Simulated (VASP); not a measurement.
WCl6:

```
W Cl
1.0
     3.04400    1.75745    5.56000
    -3.04400    1.75745    5.56000
     0.00000   -3.51491    5.56000
W Cl
1 6
Direct
  0.00000 0.00000 0.00000
  0.37500 0.08000 0.78500
  0.78500 0.37500 0.08000
  0.08000 0.78500 0.37500
  0.62500 0.92000 0.21500
  0.21500 0.62500 0.92000
  0.92000 0.21500 0.62500
```

| Item | Value |
| --- | --- |
| Program | VASP 6.6.1 |
| Task | relaxation of cell and atoms |
| Functional | r2SCAN |
| Potentials or basis | VASP PAW PBE potentials, release 64 (W_sv, Cl) |
| Cutoff | 600 eV |
| k mesh | 5 × 5 × 5 |
| Occupations | fermi-dirac, width 0.05 eV |
| Spin | no spin polarisation |

At the start: pressure 5.9 GPa; volume 25.50 Å³/atom.

Task: Where does the relaxation end?

Result: Over 16 steps the energy falls by 42.0 meV/atom and the volume is 27.59 Å³/atom (+8.2 %); space group R-3 (No. 148, to 0.05 Å).

Step by step:
```csv
step,energy change (eV),largest force (eV/Å),pressure (GPa),volume (Å³)
1,0.0000,1.3997,5.91,178.47
2,0.3995,1.8532,-7.08,203.87
3,-0.2575,0.2761,-0.28,187.44
4,-0.2579,0.2615,-0.10,187.13
5,-0.2578,0.2558,0.00,186.95
6,-0.2797,0.1326,0.08,187.18
7,-0.2846,0.0421,0.16,187.35
8,-0.2846,0.0447,0.16,187.34
9,-0.2861,0.0654,-0.01,188.06
10,-0.2873,0.1177,-0.30,189.35
11,-0.2879,0.1104,-0.27,189.45
12,-0.2893,0.0888,-0.21,189.75
13,-0.2916,0.0443,-0.07,190.35
14,-0.2933,0.0511,0.21,191.55
15,-0.2939,0.0305,0.10,192.33
16,-0.2941,0.0100,-0.01,193.16
```

Final structure:
```
W Cl
1.0
     3.12761    1.80572    5.70033
    -3.12761    1.80572    5.70033
     0.00000   -3.61145    5.70033
W Cl
1 6
Direct
  0.00000 0.00000 0.00000
  0.37535 0.08049 0.77652
  0.77652 0.37535 0.08049
  0.08049 0.77652 0.37535
  0.62465 0.91951 0.22348
  0.22348 0.62465 0.91951
  0.91951 0.22348 0.62465
```

Caveat: the PAW data sets were made with another functional, which shifts forces and pressure a little.

The r2SCAN cell relaxation behind this (7 atoms in its input) needed 74 min (wall time) on one MPI rank of Intel Xeon 6975P-C (Granite Rapids). Command: `mpirun -np 1 vasp_std > vasp.out`. The host was shared, so the time is rough.
